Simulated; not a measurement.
## TaF3 under changes of volume

One of the cells (14.843 Å³/atom); the others are scaled copies at fixed shape and fractional positions:

```
CELL_PARAMETERS angstrom
3.90120 0.00000 0.00000
0.00000 3.90120 0.00000
0.00000 0.00000 3.90120
ATOMIC_POSITIONS crystal
Ta 0.00000 0.00000 0.00000
F 0.00000 0.00000 0.50000
F 0.00000 0.50000 0.00000
F 0.50000 0.00000 0.00000
```

```yaml
Program: an electronic-structure code
Functional: BLYP
Potentials_or_basis: built-in PAW
Cutoff: "420 eV (not typed: the program's choice for these potentials)"
k_mesh: 7 × 7 × 7
Occupations: fermi-dirac, width 0.05 eV
Spin: no spin polarisation
```

| volume (Å³/atom) | energy over the lowest point (meV/atom) | pressure (GPa) |
| --- | --- | --- |
| 13.953 | ? | ? |
| 14.250 | 258.60 | 39.3 |
| 14.547 | 190.60 | 34.3 |
| 14.843 | 131.49 | 29.7 |
| 15.140 | 80.37 | 25.5 |
| 15.437 | 36.83 | 21.7 |
| 15.734 | 0.00 | 18.2 |

Problem. What does the run at 13.953 Å³/atom give?

Solution. Energy over the lowest point 336.24 meV/atom; pressure 44.8 GPa.

Worked out: A Birch-Murnaghan fit of order 3 (a polynomial in V^(-2/3)) to the other rows has no minimum within the range. It gives 336.31 meV/atom at 13.953 Å³/atom, against the run's 336.24, and -dE/dV = 44.7 GPa, against 44.8.

Energies are extrapolated to zero smearing.

Caveats: the PAW data sets come from PBE, with cores solved anew for the run's functional, which leaves a small shift of forces and pressure.

Cost: 7 timed runs behind this (BLYP single point; inputs of 4 atoms) took 1 to 1.5 s of wall time each (median 1.1 s), on 2 threads of Intel Xeon at 2.7 GHz. Launch command: `dft run input.yaml --threads 2 --pin off --max-ram 5632MiB --backend cpu --events-out ev --progress --plain --runs-dir out`. The hosts were shared, so the times are rough. The program was a development build.
